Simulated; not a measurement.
Calculated with an electronic-structure code: YSe, vacancy hop by nudged elastic band

Launch command:

```bash
dft run input.yaml --threads 4 --pin off --max-ram 8192MiB --backend cpu --events-out ev --progress --plain --runs-dir out
```

The input file (plane waves):

```yaml
crystal:
  lattice:
    - [0.0, 5.71438, 5.71438]
    - [5.71438, 0.0, 5.71438]
    - [5.71438, 5.71438, 0.0]
  atoms:
    - { symbol: Se, position: [-0.00534981, 0.00053147, 0.00141016] }
    - { symbol: "Y", position: [0.24553786, 0.25126429, 0.25178572] }
    - { symbol: Se, position: [0.00206681, 0.00052163, 0.50051623] }
    - { symbol: "Y", position: [0.24574585, 0.24685264, 0.7521242] }
    - { symbol: Se, position: [0.00058585, 0.49765596, 0.00809461] }
    - { symbol: "Y", position: [0.24899484, 0.75127002, 0.25006862] }
    - { symbol: Se, position: [0.00338772, 0.49708782, 0.49954653] }
    - { symbol: "Y", position: [0.25325031, 0.74642831, 0.74921699] }
    - { symbol: "Y", position: [0.746177, 0.25211302, 0.25225227] }
    - { symbol: Se, position: [0.50329376, 0.00125241, 0.49827748] }
    - { symbol: "Y", position: [0.74846147, 0.25300279, 0.74641401] }
    - { symbol: Se, position: [0.49683617, 0.50145233, 0.00382381] }
    - { symbol: "Y", position: [0.75144619, 0.74952591, 0.25001809] }
    - { symbol: Se, position: [0.50250341, 0.49798484, 0.49945711] }
    - { symbol: "Y", position: [0.75154429, 0.7512873, 0.74742058] }
kpoints:
  mp_grid: { grid: [2, 2, 2] }
magnetization:
  spin_polarized: false
scf:
  occupations: { method: cold, width: 0.15 }
hamiltonian:
  pseudopotentials: { kind: paw }
  xc: pbe
basis:
  ecutwfc: 420
neb:
  images: 5
  relax_end_points: true
  climbing: true
  f_tol: 0.1
  max_iterations: 40
  order_check: false
  final_atoms:
    - { symbol: Se, position: [-0.00534981, 0.00053147, 0.00141016] }
    - { symbol: "Y", position: [0.24553786, 0.25126429, 0.25178572] }
    - { symbol: Se, position: [0.00206681, 0.00052163, 0.50051623] }
    - { symbol: "Y", position: [0.24574585, 0.24685264, 0.7521242] }
    - { symbol: Se, position: [0.49728016, 0.00322051, -0.00338678] }
    - { symbol: "Y", position: [0.24899484, 0.75127002, 0.25006862] }
    - { symbol: Se, position: [0.00338772, 0.49708782, 0.49954653] }
    - { symbol: "Y", position: [0.25325031, 0.74642831, 0.74921699] }
    - { symbol: "Y", position: [0.746177, 0.25211302, 0.25225227] }
    - { symbol: Se, position: [0.50329376, 0.00125241, 0.49827748] }
    - { symbol: "Y", position: [0.74846147, 0.25300279, 0.74641401] }
    - { symbol: Se, position: [0.49683617, 0.50145233, 0.00382381] }
    - { symbol: "Y", position: [0.75144619, 0.74952591, 0.25001809] }
    - { symbol: Se, position: [0.50250341, 0.49798484, 0.49945711] }
    - { symbol: "Y", position: [0.75154429, 0.7512873, 0.74742058] }
```

Origin of the cell: a database entry, scaled a little.

The cell is 2×2×2 cells of YSe with one Se taken out; atom 5 (Se) hops into the empty site, 4.01 Å away before the end points are relaxed. All atoms were shaken by about 0.02 Å first.

Output (shortened):

```
SCF iter   1: F=—  HF=-69097.502540 eV  Δρ=1.97e-3  dr2=3.77e-2
SCF iter   2: F=—  HF=-69097.497452 eV  S|Δr|=    0.00e0  Δρ=1.35e-3  dr2=2.32e-2
SCF iter   3: F=—  HF=-69097.493864 eV  S|Δr|=    0.00e0  Δρ=3.52e-4  dr2=2.39e-3
[… 3 lines left out …]
SCF iter   7: F=—  HF=-69097.493076 eV  S|Δr|=    0.00e0  Δρ=9.19e-6  dr2=5.02e-7
SCF iter   8: F=—  HF=-69097.493076 eV  S|Δr|=    0.00e0  Δρ=2.86e-6  dr2=5.78e-8
SCF iter   9: F=-69097.493076 eV  HF=-69097.493076 eV  S|Δr|=    0.00e0  Δρ=1.32e-6  dr2=1.33e-8
NEB iter   1: max|band force component| = 1.134e1 eV/Å  barrier→ = 9.0519 eV  barrier← = 9.0516 eV  Δτ_max = 0.2000 Å  (64 SCF iters)
NEB iter   2: max|band force component| = 4.998e0 eV/Å  barrier→ = 4.4841 eV  barrier← = 4.4839 eV  Δτ_max = 0.1978 Å  (50 SCF iters)
NEB iter   3: max|band force component| = 1.786e0 eV/Å  barrier→ = 3.0549 eV  barrier← = 3.0547 eV  Δτ_max = 0.0897 Å  (49 SCF iters)
NEB iter   4: max|band force component| = 4.519e-1 eV/Å  barrier→ = 2.7702 eV  barrier← = 2.7699 eV  CI = image 3  Δτ_max = 0.0548 Å  (47 SCF iters)
NEB iter   5: max|band force component| = 1.147e-1 eV/Å  barrier→ = 2.7304 eV  barrier← = 2.7302 eV  CI = image 3  Δτ_max = 0.0851 Å  (43 SCF iters)
NEB iter   6: max|band force component| = 2.609e-1 eV/Å  barrier→ = 2.7248 eV  barrier← = 2.7246 eV  CI = image 3  Δτ_max = 0.0432 Å  (43 SCF iters)
NEB iter   7: max|band force component| = 2.494e-1 eV/Å  barrier→ = 2.7105 eV  barrier← = 2.7102 eV  CI = image 3  Δτ_max = 0.0220 Å  (41 SCF iters)
NEB iter   8: max|band force component| = 9.805e-2 eV/Å  barrier→ = 2.7008 eV  barrier← = 2.7006 eV  CI = image 3  Δτ_max = 0.0221 Å  (38 SCF iters)
NEB iter   9: max|band force component| = 7.937e-2 eV/Å  barrier→ = 2.6981 eV  barrier← = 2.6979 eV  CI = image 3  Δτ_max = 0.0000 Å  (8 SCF iters)
--- NEB band (7 images, 9 band iterations, 383 SCF iterations, 94 more in tests of the images' electronic states and relaxations of end points) ---
  forward barrier  = 2.698136 eV
  backward barrier = 2.697858 eV
  lagrangian_above_aufbau_ev (what the smearing adds, to first order; not taken off the barriers): saddle image -0.023824 eV, end points -0.005993 and -0.005622 eV
  climbing image's point = of an order that was not read
  energies are F+E_penalty+E_count in eV, relative to image 0
  image     s (Å)  Δ vs image 0  max|band force component| (eV/Å)
      0    0.0000      0.000000                                 —
      1    0.8045      0.390891                          2.890e-2
      2    1.6090      1.874697                          7.917e-2
  *   3    2.4166      2.698136                          1.680e-2
      4    3.2249      1.873893                          7.937e-2
      5    4.0300      0.389347                          3.023e-2
      6    4.8351      0.000278                                 —
```

The converged band:

```json
{"image": "0", "path over all atoms (Å)": "0.00", "ΔF (eV)": "0.000", "Se x": "2.86", "y": "0.00", "z (Å)": "2.85"}
{"image": "1", "path over all atoms (Å)": "0.80", "ΔF (eV)": "0.391", "Se x": "2.51", "y": "0.35", "z (Å)": "2.88"}
{"image": "2", "path over all atoms (Å)": "1.61", "ΔF (eV)": "1.875", "Se x": "1.99", "y": "0.87", "z (Å)": "2.79"}
{"image": "3", "path over all atoms (Å)": "2.42", "ΔF (eV)": "2.698", "Se x": "1.43", "y": "1.43", "z (Å)": "2.64"}
{"image": "4", "path over all atoms (Å)": "3.22", "ΔF (eV)": "1.874", "Se x": "0.87", "y": "1.99", "z (Å)": "2.79"}
{"image": "5", "path over all atoms (Å)": "4.03", "ΔF (eV)": "0.389", "Se x": "0.35", "y": "2.50", "z (Å)": "2.88"}
{"image": "6", "path over all atoms (Å)": "4.84", "ΔF (eV)": "0.000", "Se x": "0.00", "y": "2.85", "z (Å)": "2.86"}
```

Relaxed start, forces in eV/Å:

```xyz
15
Lattice="0.000 5.714 5.714 5.714 0.000 5.714 5.714 5.714 0.000" Properties=species:S:1:pos:R:3:forces:R:3 pbc="T T T" image=0
Se    0.003    0.002   -0.003    0.000    0.000    0.000
Y     2.876    2.887    2.826   -0.003   -0.002    0.002
Se    2.860    2.859   -0.003    0.000    0.000    0.000
Y     5.690    5.702    2.882    0.000    0.001    0.000
Se    2.861    0.002    2.854    0.000    0.000    0.000
Y     5.747    2.887    5.697   -0.002    0.000    0.002
Se    5.718    2.859    2.855    0.000    0.000    0.000
Y     8.528    5.667    5.759    0.002    0.004   -0.001
Y     2.907    5.765    5.664   -0.002   -0.003    0.002
Se    2.861    5.716    2.854    0.000    0.000    0.000
Y     5.689    8.546    5.727    0.002    0.001   -0.003
Se    2.860    2.859    5.712    0.000    0.000    0.000
Y     5.746    5.731    8.541    0.000   -0.002   -0.001
Se    5.718    5.716    5.712    0.000    0.000    0.000
Y     8.560    8.546    8.598    0.002    0.000   -0.002
```

Highest image (3), forces in eV/Å:

```xyz
15
Lattice="0.000 5.714 5.714 5.714 0.000 5.714 5.714 5.714 0.000" Properties=species:S:1:pos:R:3:forces:R:3 pbc="T T T" image=3
Se   -0.085   -0.088   -0.118   -0.001   -0.001   -0.005
Y     3.207    3.204    2.752    0.011    0.011    0.003
Se    2.948    2.945   -0.119   -0.003   -0.002   -0.002
Y     5.368    5.365    2.752   -0.014   -0.014    0.003
Se    1.430    1.427    2.644    0.003    0.003    0.003
Y     5.766    2.811    6.010    0.001   -0.014    0.006
Se    5.900    2.672    2.991    0.003    0.000   -0.008
Y     8.476    5.809    5.795    0.009    0.000   -0.008
Y     2.814    5.763    6.010   -0.014    0.001    0.005
Se    2.675    5.896    2.991    0.000    0.003   -0.008
Y     5.812    8.473    5.796    0.000    0.009   -0.008
Se    2.907    2.904    5.621    0.003    0.003   -0.002
Y     5.619    5.616    8.468    0.004    0.004    0.017
Se    5.669    5.666    5.622   -0.003   -0.003   -0.009
Y     8.670    8.667    8.468   -0.001    0.000    0.015
```

Relaxed end, forces in eV/Å:

```xyz
15
Lattice="0.000 5.714 5.714 5.714 0.000 5.714 5.714 5.714 0.000" Properties=species:S:1:pos:R:3:forces:R:3 pbc="T T T" image=6
Se    0.001   -0.003   -0.002    0.000   -0.002    0.000
Y     2.888    2.867    2.826   -0.006    0.003    0.005
Se    2.858    2.854   -0.002    0.000    0.001    0.003
Y     5.702    5.680    2.885   -0.006    0.011   -0.014
Se    0.001    2.854    2.856    0.000   -0.004   -0.001
Y     5.765    2.904    5.661   -0.017   -0.017    0.017
Se    5.716    2.853    2.855   -0.005    0.003    0.002
Y     8.544    5.681    5.726    0.006    0.009    0.003
Y     2.888    5.741    5.700   -0.007   -0.013   -0.009
Se    2.858    5.710    2.855    0.001    0.004    0.007
Y     5.666    8.518    5.764    0.012    0.013   -0.018
Se    2.857    2.854    5.713    0.006    0.000   -0.001
Y     5.728    5.740    8.539    0.006   -0.008    0.013
Se    5.716    5.710    5.712   -0.002    0.005    0.002
Y     8.542    8.554    8.599    0.012   -0.006   -0.008
```

Barrier of this path: 2.70 eV forwards, 2.70 eV backwards, after 9 band iterations.

Caveats: the k mesh is coarse if the cell is a metal; a small cell with a neutral vacancy and no spin, whose shape can make like sites unlike; the cell is held at a rescaled volume, and strain moves barriers; the hop was drawn among near neighbours and need not be the easiest path; few images and a loose tolerance, and neither the top nor the ends were tested for their order.

It ran for 7.9 min on 4 threads of Arm Neoverse V1 (shared host), peak memory 2.6 GiB, from the program's own first density.
